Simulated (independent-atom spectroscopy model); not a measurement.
Microprobe k-ratios of Te₈Rh₃

Material: Te₈Rh₃, density 8.027 g/cm³ (from a DFT-relaxed cell). Simulated microprobe data: single-scattering Monte Carlo (8000 tracks, Dirac elastic cross sections, Joy-Luo stopping), k-ratios against notional pure-element standards, absorption on the way out, no fluorescence or Coster-Kronig feeding. H to Be give no line.

Beam 10 keV at normal incidence, take-off angle 40°.

| line | mass share (%) | k-ratio | k / mass fraction | escaping fraction | mean depth (nm) |
| --- | --- | --- | --- | --- | --- |
| Te Lα | 76.8 | 0.728 | 0.95 | 0.93 | 92 |
| Rh Lα | 23.2 | 0.240 | 1.03 | 0.90 | 100 |

Run: 0.37 s of CPU time on 1 thread of Intel(R) Xeon(R) Processor @ 2.60GHz (shared host), peak memory 0.87 GiB. The time includes the standards where they had not yet been cached.
